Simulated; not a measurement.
input.yaml

```yaml
crystal:
  lattice:
    - [7.5013146777, 0.0, 0.0]
    - [-3.7506573389, 6.4963290727, 0.0]
    - [0.0, 0.0, 25.0088983401]
  atoms:
    - { symbol: Si, position: [0.5, 0.5, 0.3198861417] }
    - { symbol: Si, position: [0.5, 0.0, 0.3198861417] }
    - { symbol: Si, position: [0.0, 0.5, 0.3198861417] }
    - { symbol: Si, position: [0.0, 0.0, 0.3198861417] }
    - { symbol: Co, position: [0.3333333333, 0.1666666667, 0.3504992345] }
    - { symbol: Co, position: [0.3333333333, 0.6666666667, 0.3504992345] }
    - { symbol: Co, position: [0.8333333333, 0.1666666667, 0.3504992345] }
    - { symbol: Co, position: [0.8333333333, 0.6666666667, 0.3504992345] }
    - { symbol: Si, position: [0.6666666667, 0.3333333333, 0.3811123272] }
    - { symbol: Si, position: [0.6666666667, 0.8333333333, 0.3811123272] }
    - { symbol: Si, position: [0.1666666667, 0.3333333333, 0.3811123272] }
    - { symbol: Si, position: [0.1666666667, 0.8333333333, 0.3811123272] }
    - { symbol: Si, position: [0.8333333333, 0.6666666667, 0.4410195667] }
    - { symbol: Si, position: [0.8333333333, 0.1666666667, 0.4410195667] }
    - { symbol: Si, position: [0.3333333333, 0.6666666667, 0.4410195667] }
    - { symbol: Si, position: [0.3333333333, 0.1666666667, 0.4410195667] }
    - { symbol: Co, position: [0.6666666667, 0.3333333333, 0.4742773627] }
    - { symbol: Co, position: [0.6666666667, 0.8333333333, 0.4742773627] }
    - { symbol: Co, position: [0.1666666667, 0.3333333333, 0.4742773627] }
    - { symbol: Co, position: [0.1666666667, 0.8333333333, 0.4742773627] }
    - { symbol: Si, position: [0.0, 0.5, 0.5023527784] }
    - { symbol: Si, position: [0.0, 0.0, 0.5023527784] }
    - { symbol: Si, position: [0.5, 0.5, 0.5023527784] }
    - { symbol: Si, position: [0.5, 0.0, 0.5023527784] }
    - { symbol: H, position: [0.4897738686, 0.0218991512, 0.6976952495] }
    - { symbol: Si, position: [0.549721412, 0.1408228812, 0.6472212149] }
    - { symbol: H, position: [0.5, 0.0, 0.6011176247] }
    - { symbol: H, position: [0.4371380259, 0.2549919471, 0.6414912544] }
    - { symbol: H, position: [0.7735530305, 0.2895328433, 0.6472572021] }
basis:
  ecutwfc: 420
kpoints:
  mp_grid: { grid: [3, 3, 1] }
hamiltonian:
  xc: pbe
  dispersion: d3bj
scf:
  occupations: { method: gaussian, width: 0.1 }
output:
  forces: true
  eigenvalues: true
  write_density: true
  write_potential: true
  elf: true
  volumetric_format: npy
relax:
  adjacent_minimum: "off"
  f_tol: 0.04
  max_steps: 100
  constraints: [{ sites: [0, 1, 2, 3, 4, 5, 6, 7, 8, 9, 10, 11] }]
efield:
  axis: 3
  dipole_correction: true
  ramp_width: 0.04
```

Launched with
```bash
dft run input.yaml --threads 8 --pin off --max-ram 20480MiB --backend cpu --events-out ev --progress --plain --runs-dir out
```

Level of theory: DFT PBE+D3(BJ), scalar-relativistic, plane waves, PAW.

Abridged output:

```
Pseudopotentials: kind: paw
Pseudopotential: Si, paw, valence charge 4, recommended cutoff 420 eV (normal)
Pseudopotential: Co, paw, valence charge 17, recommended cutoff 420 eV (normal)
Pseudopotential: H, paw, valence charge 1, recommended cutoff 420 eV (normal)
Functional definition: PBE
Crystal: 29 atoms, lattice volume = 1218.709 Å³
Basis set: ecut = 420 eV, 23891 PW (Γ), exchange–correlation on 108×108×360 points (8 copies of the dense FFT grid, shifted against one another)
Bands: 133, of which v1, the nominal top of the filled ones, is band 104 counted from 1 (103 counted from 0)
Symmetry: 1 space group operations
Space group: P1 (ITA 1), of the structure as read, at distance tolerance 1.1e-4 Å
k-points: 5 of 9 (time reversal used)
Initial density: superposition of atomic densities (neutral atoms: chi_scale 0, normalization atom), corrected by the library's trained network
Initial wavefunctions: pseudopotential atomic-orbital guess
Functional: x = pbe(κ = 0.804, μ = 0.21951497), c = pbe(β = 0.06672455)
SCF iter   1: F=—  HF=-51891.389619 eV  |F-HF|=—  |Δ(HF+E_count)|=         —  Δρ=5.49e-3  dr2=3.39e-1  ethr=1.77e-3  p=-0.018 e·Å  D=-2.72e-3 V/Å  ΔV_dip=0.07 eV  dr2_dipole=6.77e-4  V_vac-E_F(+/−)=4.90/4.83 eV  ⟨swp⟩=7.8  Hψ=3388  notcnv=0  defer=39
efield: sawtooth ramp at fractional position 0.9888 (placed from the atoms, in the widest stretch of the axis that holds none; the zero of the levels goes with the place), width 0.0400; the density the first Hamiltonian is built on has a dipole p = -0.018 e·Å; the dipole correction subtracts the counter field D = -2.72e-3 V/Å, which shifts the + side's vacuum level by +0.07 eV against the − side's; the planar-averaged density in the ramp window peaks in size at 1.2e-5 e/Å³
SCF iter   2: F=—  HF=-51891.397132 eV  |F-HF|=—  |Δ(HF+E_count)|=   7.51e-3  Δρ=8.52e-3  dr2=6.79e-1  ethr=1.63e-4  p=0.043 e·Å  D=6.42e-3 V/Å  ΔV_dip=-0.16 eV  dr2_dipole=5.60e-3  V_vac-E_F(+/−)=4.88/5.04 eV  ⟨swp⟩=2.0  Hψ=1146  notcnv=0  defer=103
SCF iter   3: F=—  HF=-51891.359641 eV  |F-HF|=—  |Δ(HF+E_count)|=   3.75e-2  Δρ=3.69e-3  dr2=1.11e-1  ethr=1.63e-4  p=0.043 e·Å  D=6.42e-3 V/Å  ΔV_dip=-0.16 eV  dr2_dipole=9.56e-4  V_vac-E_F(+/−)=4.78/4.94 eV  ⟨swp⟩=2.0  Hψ=930  notcnv=0  defer=103
SCF iter   4: F=—  HF=-51891.349633 eV  |F-HF|=—  |Δ(HF+E_count)|=   1.00e-2  Δρ=3.96e-4  dr2=1.80e-3  ethr=5.32e-5  p=0.036 e·Å  D=5.31e-3 V/Å  ΔV_dip=-0.13 eV  dr2_dipole=3.30e-5  V_vac-E_F(+/−)=4.80/4.93 eV  ⟨swp⟩=2.0  Hψ=830  notcnv=0  defer=103
SCF iter   5: F=—  HF=-51891.348843 eV  |F-HF|=—  |Δ(HF+E_count)|=   7.90e-4  Δρ=2.12e-4  dr2=4.10e-4  ethr=8.67e-7  p=0.032 e·Å  D=4.78e-3 V/Å  ΔV_dip=-0.12 eV  dr2_dipole=4.48e-7  V_vac-E_F(+/−)=4.82/4.94 eV  ⟨swp⟩=2.2  Hψ=1128  notcnv=0  defer=55
SCF iter   6: F=-51891.348933 eV  HF=-51891.348915 eV  |F-HF|=1.75e-5  |Δ(HF+E_count)|=   7.23e-5  Δρ=4.22e-5  dr2=1.67e-5  ethr=1.92e-8  p=0.034 e·Å  D=4.98e-3 V/Å  ΔV_dip=-0.12 eV  dr2_dipole=1.99e-7  V_vac-E_F(+/−)=4.82/4.94 eV  ⟨swp⟩=29.6  Hψ=7860  notcnv=0
SCF 1 converged in 6 iterations: F = -51891.348933 eV  dr2 = 1.67e-5
relax step   1: F+E_penalty+E_count = -51891.34893267 eV  Δ(F+E_penalty+E_count) = +0.000e0 eV  max|allowed force component| = 2.367e-1 eV/Å  Δτ_max = 0.0000 Å  (6 SCF iters, dr2 threshold 4.00e-5 eV, accepted)
Initial density: handed on by an earlier stage of this run
Initial wavefunctions: those handed on with the density
SCF iter   1: F=—  HF=-51891.363207 eV  |F-HF|=—  |Δ(HF+E_count)|=         —  Δρ=1.82e-3  dr2=2.47e-2  ethr=1.21e-5  p=0.034 e·Å  D=4.98e-3 V/Å  ΔV_dip=-0.12 eV  dr2_dipole=2.33e-5  V_vac-E_F(+/−)=4.82/4.94 eV  ⟨swp⟩=2.0  Hψ=1812  notcnv=0  defer=84
efield: sawtooth ramp at fractional position 0.9888 (handed on by an earlier solve), width 0.0400; the density the first Hamiltonian is built on has a dipole p = 0.034 e·Å; the dipole correction subtracts the counter field D = 4.98e-3 V/Å, which shifts the + side's vacuum level by -0.12 eV against the − side's; the planar-averaged density in the ramp window peaks in size at 4.5e-6 e/Å³
SCF iter   2: F=—  HF=-51891.360640 eV  |F-HF|=—  |Δ(HF+E_count)|=   2.57e-3  Δρ=4.26e-4  dr2=4.79e-3  ethr=1.19e-5  p=0.011 e·Å  D=1.64e-3 V/Å  ΔV_dip=-0.04 eV  dr2_dipole=6.32e-5  V_vac-E_F(+/−)=4.90/4.94 eV  ⟨swp⟩=3.0  Hψ=996  notcnv=0  defer=84
SCF iter   3: F=—  HF=-51891.359238 eV  |F-HF|=—  |Δ(HF+E_count)|=   1.40e-3  Δρ=2.03e-4  dr2=9.67e-4  ethr=2.30e-6  p=0.036 e·Å  D=5.34e-3 V/Å  ΔV_dip=-0.13 eV  dr2_dipole=6.84e-6  V_vac-E_F(+/−)=4.81/4.94 eV  ⟨swp⟩=3.0  Hψ=997  notcnv=0  defer=84
SCF iter   4: F=—  HF=-51891.358667 eV  |F-HF|=—  |Δ(HF+E_count)|=   5.71e-4  Δρ=6.60e-5  dr2=5.04e-5  ethr=4.65e-7  p=0.031 e·Å  D=4.62e-3 V/Å  ΔV_dip=-0.12 eV  dr2_dipole=4.31e-7  V_vac-E_F(+/−)=4.82/4.94 eV  ⟨swp⟩=3.0  Hψ=966  notcnv=0  defer=84
SCF iter   5: F=—  HF=-51891.358657 eV  |F-HF|=—  |Δ(HF+E_count)|=   1.01e-5  Δρ=4.34e-5  dr2=1.59e-5  ethr=2.42e-8  p=0.030 e·Å  D=4.44e-3 V/Å  ΔV_dip=-0.11 eV  dr2_dipole=4.83e-9  V_vac-E_F(+/−)=4.83/4.94 eV  ⟨swp⟩=3.0  Hψ=1034  notcnv=0  defer=84
SCF iter   6: F=-51891.358658 eV  HF=-51891.358658 eV  |F-HF|=5.09e-7  |Δ(HF+E_count)|=   7.91e-7  Δρ=9.88e-6  dr2=1.07e-6  ethr=1.68e-9  p=0.030 e·Å  D=4.44e-3 V/Å  ΔV_dip=-0.11 eV  dr2_dipole=2.42e-9  V_vac-E_F(+/−)=4.83/4.94 eV  ⟨swp⟩=23.2  Hψ=6714  notcnv=0
SCF 2 converged in 6 iterations: F = -51891.358658 eV  dr2 = 1.07e-6
relax step   2: F+E_penalty+E_count = -51891.35865753 eV  Δ(F+E_penalty+E_count) = -9.725e-3 eV  max|allowed force component| = 7.848e-2 eV/Å  Δτ_max = 0.0567 Å  (6 SCF iters, dr2 threshold 3.50e-6 eV, accepted)
SCF iter   1: F=—  HF=-51891.369869 eV  |F-HF|=—  |Δ(HF+E_count)|=         —  Δρ=2.17e-3  dr2=3.50e-2  ethr=1.81e-4  p=0.030 e·Å  D=4.44e-3 V/Å  ΔV_dip=-0.11 eV  dr2_dipole=8.14e-7  V_vac-E_F(+/−)=4.83/4.94 eV  ⟨swp⟩=3.0  Hψ=1199  notcnv=0  defer=85
efield: sawtooth ramp at fractional position 0.9888 (handed on by an earlier solve), width 0.0400; the density the first Hamiltonian is built on has a dipole p = 0.030 e·Å; the dipole correction subtracts the counter field D = 4.44e-3 V/Å, which shifts the + side's vacuum level by -0.11 eV against the − side's; the planar-averaged density in the ramp window peaks in size at 4.3e-6 e/Å³
SCF iter   2: F=—  HF=-51891.365151 eV  |F-HF|=—  |Δ(HF+E_count)|=   4.72e-3  Δρ=4.77e-4  dr2=5.40e-3  ethr=1.68e-5  p=0.031 e·Å  D=4.67e-3 V/Å  ΔV_dip=-0.12 eV  dr2_dipole=6.86e-6  V_vac-E_F(+/−)=4.82/4.94 eV  ⟨swp⟩=3.0  Hψ=1094  notcnv=0  defer=85
   ...
SCF iter   3: F=—  HF=-51891.418605 eV  |F-HF|=—  |Δ(HF+E_count)|=   4.66e-5  Δρ=4.91e-5  dr2=4.28e-5  ethr=8.04e-8  p=-0.021 e·Å  D=-3.05e-3 V/Å  ΔV_dip=0.08 eV  dr2_dipole=9.35e-7  V_vac-E_F(+/−)=5.01/4.94 eV  ⟨swp⟩=3.0  Hψ=1007  notcnv=0  defer=42
SCF iter   4: F=-51891.418591 eV  HF=-51891.418594 eV  |F-HF|=2.19e-6  |Δ(HF+E_count)|=   1.19e-5  Δρ=1.98e-5  dr2=3.36e-6  ethr=2.33e-9  p=-0.019 e·Å  D=-2.86e-3 V/Å  ΔV_dip=0.07 eV  dr2_dipole=5.95e-11  V_vac-E_F(+/−)=5.01/4.94 eV  ⟨swp⟩=19.6  Hψ=6965  notcnv=0
SCF 26 converged in 4 iterations: F = -51891.418591 eV  dr2 = 3.36e-6
relax step  26: F+E_penalty+E_count = -51891.41859145 eV  Δ(F+E_penalty+E_count) = -5.206e-4 eV  max|allowed force component| = 4.405e-2 eV/Å  Δτ_max = 0.0235 Å  (4 SCF iters, dr2 threshold 4.85e-6 eV, accepted)
SCF iter   1: F=—  HF=-51891.420489 eV  |F-HF|=—  |Δ(HF+E_count)|=         —  Δρ=9.25e-4  dr2=6.12e-3  ethr=2.93e-5  p=-0.019 e·Å  D=-2.86e-3 V/Å  ΔV_dip=0.07 eV  dr2_dipole=7.36e-8  V_vac-E_F(+/−)=5.01/4.94 eV  ⟨swp⟩=3.0  Hψ=1062  notcnv=0  defer=49
efield: sawtooth ramp at fractional position 0.9888 (handed on by an earlier solve), width 0.0400; the density the first Hamiltonian is built on has a dipole p = -0.019 e·Å; the dipole correction subtracts the counter field D = -2.86e-3 V/Å, which shifts the + side's vacuum level by +0.07 eV against the − side's; the planar-averaged density in the ramp window peaks in size at 4.1e-6 e/Å³
SCF iter   2: F=—  HF=-51891.419395 eV  |F-HF|=—  |Δ(HF+E_count)|=   1.09e-3  Δρ=1.34e-4  dr2=3.00e-4  ethr=2.94e-6  p=-0.017 e·Å  D=-2.60e-3 V/Å  ΔV_dip=0.06 eV  dr2_dipole=1.32e-7  V_vac-E_F(+/−)=5.00/4.94 eV  ⟨swp⟩=2.8  Hψ=1061  notcnv=0  defer=50
SCF iter   3: F=—  HF=-51891.419336 eV  |F-HF|=—  |Δ(HF+E_count)|=   5.87e-5  Δρ=7.93e-5  dr2=9.43e-5  ethr=1.44e-7  p=-0.020 e·Å  D=-3.00e-3 V/Å  ΔV_dip=0.08 eV  dr2_dipole=1.15e-8  V_vac-E_F(+/−)=5.01/4.94 eV  ⟨swp⟩=3.0  Hψ=1008  notcnv=0  defer=50
SCF iter   4: F=—  HF=-51891.418960 eV  |F-HF|=—  |Δ(HF+E_count)|=   3.76e-4  Δρ=2.68e-5  dr2=6.24e-6  ethr=4.53e-8  p=-0.019 e·Å  D=-2.85e-3 V/Å  ΔV_dip=0.07 eV  dr2_dipole=4.70e-9  V_vac-E_F(+/−)=5.01/4.94 eV  ⟨swp⟩=3.0  Hψ=892  notcnv=0  defer=50
SCF iter   5: F=—  HF=-51891.418960 eV  |F-HF|=—  |Δ(HF+E_count)|=   6.58e-8  Δρ=9.64e-6  dr2=8.33e-7  ethr=3.00e-9  p=-0.019 e·Å  D=-2.83e-3 V/Å  ΔV_dip=0.07 eV  dr2_dipole=2.78e-10  V_vac-E_F(+/−)=5.01/4.94 eV  ⟨swp⟩=2.6  Hψ=968  notcnv=0  defer=50
SCF iter   6: F=-51891.418960 eV  HF=-51891.418960 eV  |F-HF|=1.29e-9  |Δ(HF+E_count)|=   2.15e-7  Δρ=2.50e-6  dr2=7.37e-8  ethr=4.81e-11  p=-0.019 e·Å  D=-2.83e-3 V/Å  ΔV_dip=0.07 eV  dr2_dipole=1.13e-9  V_vac-E_F(+/−)=5.01/4.94 eV  ⟨swp⟩=19.4  Hψ=6109  notcnv=0
SCF 27 converged in 6 iterations: F = -51891.418960 eV  dr2 = 7.37e-8
relax step  27: F+E_penalty+E_count = -51891.41896028 eV  Δ(F+E_penalty+E_count) = -3.688e-4 eV  max|allowed force component| = 3.106e-2 eV/Å  Δτ_max = 0.0382 Å  (6 SCF iters, accepted)
WARN: The output density's exchange-correlation potential varies sharply where the density is thin. Do not read a vacuum level from v_tot or v_xc, or from such a field of the output density. On a cell that repeats whose density bears no net charge and no dipole along the vacuum's axis use v_es (v_loc + v_h of the components); under efield.dipole_correction with no amplitude use v_es + v_field, which holds any external_charges[].barrier, or the levels of the report's work_function block, which leave it out; under a non-zero efield.amplitude the vacuum is tilted and has no level; on a cell that repeats and bears such a dipole with no correction it is tilted too, and efield.dipole_correction wi ...
SCF converged after 6 iterations
Free energy (F): -51891.418960 eV
Harris-Foulkes:  -51891.418960 eV  (|F-HF|=1.29e-9)
Internal energy: -51891.370953 eV  (E = F + TS)
E sigma→0 (E₀):  -51891.394957 eV
Entropy (-TS):   -0.048007 eV (-1.655 meV/atom)
Fermi energy:    -0.246156 eV
Dipole field:    D = -0.002849 V/Å  (p = -0.019191 e·Å, saw-weighted, corrected)
Work function:   Φ+ = 5.0081 eV   Φ− = 4.9368 eV
Levels:          The Fermi level and band energies are counted from a zero that moves with the ramp; work functions are not
--- Per-component energies (eV) ---
  E_band       = -4890.932025
  E_kinetic    = 4440.820510
  E_local      = -217142.247684  (includes V_loc(G=0)·N_el)
  E_nonlocal   = 4059.484880
  E_hartree    = 105119.640610
  E_xc         = -2266.510475
  E_vxc        = -2509.821846  (∫ρ·V_xc dr)
  E_paw        = -20847.686303  (= ΣΔE_a)
  E_vpaw       = -3977.162396  (= ΣTr[D̂ρ^β])
  E_aug_tail   = -0.004164  (compensation charges beyond the density's cutoff)
  E_efield     = 0.000027  (sawtooth field / dipole correction)
  E_vefield    = -1.308044  (∫n·V_field dr)
  E_ewald      = 74752.602092
  E_disp       = -7.470446  (pairwise vdW)
  E_smearing   = -0.048007  (= −TS)
--- Forces (eV/Å), atoms counted from 1 ---
  atom   1  Si    -0.00013542     0.00063038     0.30059882
  atom   2  Si    -0.00010559    -0.00047989     0.30032450
  atom   3  Si     0.00012983    -0.00033780     0.30168383
  atom   4  Si    -0.00010749    -0.00006683     0.30269570
  atom   5  Co    -0.01526162    -0.00856167    -0.68468057
  atom   6  Co    -0.00157719    -0.00033767    -0.66836401
  atom   7  Co     0.01425867    -0.00829617    -0.68824038
  atom   8  Co     0.00196950     0.01678595    -0.68790906
  atom   9  Si    -0.00007115    -0.00005020     0.35060354
  atom  10  Si    -0.00138746    -0.00203546     0.39008178
  atom  11  Si    -0.00075995     0.00189456     0.39104588
  atom  12  Si     0.00195361    -0.00058957     0.39283561
  atom  13  Si    -0.00010187     0.00041963    -0.00047083
  atom  14  Si     0.00045588    -0.00002918    -0.00056610
  atom  15  Si    -0.00006347    -0.00004539    -0.00023744
  atom  16  Si    -0.00020207    -0.00026699    -0.00067759
  atom  17  Co    -0.00064710     0.00021206     0.00350668
  atom  18  Co    -0.00013069     0.00048096    -0.00006115
  atom  19  Co    -0.00001797     0.00027159    -0.00073847
  atom  20  Co    -0.00022608    -0.00041325    -0.00107475
  atom  21  Si    -0.00046202    -0.00006215    -0.00014632
  atom  22  Si    -0.00014887    -0.00035771    -0.00032484
  atom  23  Si     0.00116254    -0.00066558     0.00048135
  atom  24  Si    -0.00003877     0.00086123     0.00009067
  atom  25  H      0.00155918     0.00252741    -0.00428175
  atom  26  Si     0.00572708    -0.00627379    -0.03106330
  atom  27  H     -0.01224123     0.01542665     0.01286715
  atom  28  H      0.01105829     0.00479650     0.01056959
  atom  29  H     -0.00472503    -0.01555657     0.01156907
--- Band table (eV; the first three rows and the last of 5) ---
  k-point 0: bands = ["-94.9383", "-94.9378", "-94.9377", "-94.9377", "-94.9124", "-94.9124", "-94.9123", "-94.9104", "-58.2941", "-58.2940", "-58.2939", "-58.2926", "-58.2923", "-58.2922", "-58.2916", "-58.2916", "-58.2865", "-58.2864", "-58.2854", "-58.2846", "-58.2829", "-58.2828", "-58.2827", "-58.2826", "-58.1799", "-58.1771", "-58.1769", "-58.1769", "-58.1139", "-58.1137", "-58.1137", "-58.1126", "-12.8206", "-10.7893", "-9.8767", "-9.8765", "-9.8745", "-9.3434", "-9.3425", "-9.3387", "-8.7727", "-8.0124", "-8.0109", "-8.0051", "-7.4473", "-7.2550", "-7.2548", "-7.2545", "-5.5908", "-5.5900", "-5.5793", "-4.3102", "-4.3053", "-4.2934", "-4.0878", "-4.0876", "-4.0731", "-3.9394", "-3.93 ...
  k-point 1: bands = ["-94.9383", "-94.9378", "-94.9377", "-94.9377", "-94.9124", "-94.9124", "-94.9123", "-94.9104", "-58.2938", "-58.2936", "-58.2935", "-58.2928", "-58.2925", "-58.2923", "-58.2920", "-58.2917", "-58.2863", "-58.2862", "-58.2856", "-58.2842", "-58.2833", "-58.2828", "-58.2828", "-58.2827", "-58.1799", "-58.1770", "-58.1769", "-58.1769", "-58.1139", "-58.1137", "-58.1137", "-58.1126", "-12.4436", "-11.3447", "-10.4142", "-10.3081", "-10.3062", "-9.3595", "-8.7697", "-8.6229", "-8.6148", "-8.0645", "-8.0602", "-7.5143", "-7.2620", "-7.0926", "-7.0917", "-6.4610", "-5.5147", "-5.5089", "-5.3245", "-5.1684", "-4.7768", "-4.7709", "-4.3091", "-4.1338", "-4.1231", "-4.0580", "-3 ...
  k-point 2: bands = ["-94.9383", "-94.9378", "-94.9377", "-94.9377", "-94.9124", "-94.9124", "-94.9123", "-94.9104", "-58.2938", "-58.2936", "-58.2935", "-58.2928", "-58.2926", "-58.2922", "-58.2920", "-58.2917", "-58.2863", "-58.2862", "-58.2856", "-58.2843", "-58.2830", "-58.2829", "-58.2829", "-58.2827", "-58.1799", "-58.1770", "-58.1769", "-58.1769", "-58.1138", "-58.1138", "-58.1137", "-58.1126", "-12.4436", "-11.3447", "-10.4142", "-10.3083", "-10.3059", "-9.3597", "-8.7683", "-8.6231", "-8.6155", "-8.0655", "-8.0600", "-7.5141", "-7.2619", "-7.0932", "-7.0917", "-6.4603", "-5.5146", "-5.5092", "-5.3243", "-5.1682", "-4.7771", "-4.7709", "-4.3088", "-4.1337", "-4.1215", "-4.0582", "-3 ...
  k-point 4: bands = ["-94.9383", "-94.9378", "-94.9377", "-94.9377", "-94.9124", "-94.9124", "-94.9123", "-94.9104", "-58.2938", "-58.2937", "-58.2935", "-58.2928", "-58.2926", "-58.2922", "-58.2920", "-58.2917", "-58.2863", "-58.2862", "-58.2856", "-58.2842", "-58.2832", "-58.2829", "-58.2827", "-58.2827", "-58.1799", "-58.1770", "-58.1769", "-58.1769", "-58.1139", "-58.1137", "-58.1137", "-58.1126", "-12.4436", "-11.3447", "-10.4142", "-10.3081", "-10.3062", "-9.3595", "-8.7696", "-8.6227", "-8.6151", "-8.0647", "-8.0601", "-7.5143", "-7.2620", "-7.0929", "-7.0916", "-6.4607", "-5.5145", "-5.5089", "-5.3246", "-5.1683", "-4.7769", "-4.7708", "-4.3092", "-4.1346", "-4.1225", "-4.0581", "-3 ...
--- Relaxed structure (27 steps of the walk, 25 accepted, 0 SCFs on fresh bases) ---
  F+E_penalty+E_count = -51891.41896028 eV   max|allowed force component| = 3.106e-2 eV/Å
  atoms:
    - { symbol: Si, position: [0.5, 0.50000000, 0.31988614] }
    - { symbol: Si, position: [0.5, 0.0, 0.31988614] }
    - { symbol: Si, position: [0.0, 0.50000000, 0.31988614] }
    - { symbol: Si, position: [0.0, 0.0, 0.31988614] }
    - { symbol: Co, position: [0.33333333, 0.16666666, 0.35049923] }
    - { symbol: Co, position: [0.33333333, 0.66666666, 0.35049923] }
    - { symbol: Co, position: [0.8333333333, 0.16666666, 0.35049923] }
    - { symbol: Co, position: [0.83333333, 0.66666666, 0.35049923] }
    - { symbol: Si, position: [0.6666666667, 0.3333333333, 0.38111232] }
    - { symbol: Si, position: [0.6666666667, 0.83333333, 0.38111232] }
    - { symbol: Si, position: [0.1666666667, 0.3333333333, 0.38111232] }
    - { symbol: Si, position: [0.16666666, 0.83333333, 0.38111232] }
    - { symbol: Si, position: [0.83354691, 0.66694423, 0.44103698] }
    - { symbol: Si, position: [0.83344167, 0.16648786, 0.44103612] }
    - { symbol: Si, position: [0.33325854, 0.66662763, 0.44104883] }
    - { symbol: Si, position: [0.33301261, 0.16653611, 0.44104563] }
    - { symbol: Co, position: [0.66666517, 0.33331922, 0.47383393] }
    - { symbol: Co, position: [0.66678605, 0.83330997, 0.47439461] }
    - { symbol: Co, position: [0.16649539, 0.33317932, 0.47441774] }
    - { symbol: Co, position: [0.16663928, 0.83344049, 0.47444142] }
    - { symbol: Si, position: [-0.00042041, 0.49982051, 0.50229675] }
    - { symbol: Si, position: [-1.35067818e-5, 8.66234142e-6, 0.50274081] }
    - { symbol: Si, position: [0.50008184, 0.49977654, 0.50221358] }
    - { symbol: Si, position: [0.50024517, 0.00030501, 0.50222279] }
    - { symbol: H, position: [0.63447865, 0.31453403, 0.69435889] }
    - { symbol: Si, position: [0.64399003, 0.31956902, 0.63461822] }
    - { symbol: H, position: [0.72620268, 0.18595327, 0.61544051] }
    - { symbol: H, position: [0.43283781, 0.24174025, 0.61245111] }
    - { symbol: H, position: [0.78207169, 0.53538388, 0.61609020] }
```

The relaxation met its thresholds.

Time: 7.8 min on 8 threads of Arm Neoverse V2 (shared host), peak memory 3.6 GiB.